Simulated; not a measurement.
**SnP: do energies and stresses tell the same story?**

Method: DFT r2SCAN, scalar-relativistic, plane waves, PAW.

Plane waves to 500 eV, a k mesh through Γ of 14×14×14 on the computed 2-atom cell and Gaussian smearing (0.10 eV); no spin polarisation.

Relaxed cell: Fm-3m, a = 5.551 Å, b = 5.551 Å, c = 5.551 Å, α = 90.00°, β = 90.00°, γ = 90.00°, 2 atoms in the primitive cell. Whether it is the stable form of this composition wasn't checked.

Energies at zero smearing and pressures from the stress tensor, at volumes with shape and atoms relaxed:
| V (Å³/atom) | E − E(first) (meV/atom) | P (GPa) |
| --- | --- | --- |
| 20.094 | 0.00 | 5.87 |
| 20.736 | -16.94 | 2.69 |
| 21.377 | -22.21 | 0.00 |
| 22.018 | -17.48 | -2.28 |
| 22.659 | -4.37 | -4.18 |

Question: Check P = −dE/dV between neighbouring volumes, and get the bulk modulus from the pressures alone.

Answer: With 1 eV/Å³ = 160.2 GPa:
| middle V (Å³/atom) | −ΔE/ΔV (GPa) | mean P (GPa) |
| --- | --- | --- |
| 20.415 | 4.233 | 4.279 |
| 21.056 | 1.316 | 1.342 |
| 21.698 | -1.181 | -1.144 |
| 22.339 | -3.278 | -3.233 |

The two differ by 0.05 GPa at most. The mean of two end pressures misses the average over a step by about ΔV² P″/12, up to 0.05 GPa here; with that taken off 0.01 GPa remains. Around V = 21.377 Å³/atom, the two neighbours give B = −V ΔP/ΔV = 21.377 × 4.97 / 1.283 = 82.9 GPa, against B0 = 82.6 GPa from the Birch–Murnaghan fit of the energies.

Wall times with 2 atoms in the input, where recorded: r2SCAN single point (5 runs), 6.4 to 25 s each; r2SCAN cell relaxation, 27 s. They ran on one thread (processor not recorded). This isn't a like-for-like benchmark. The program was a development build.
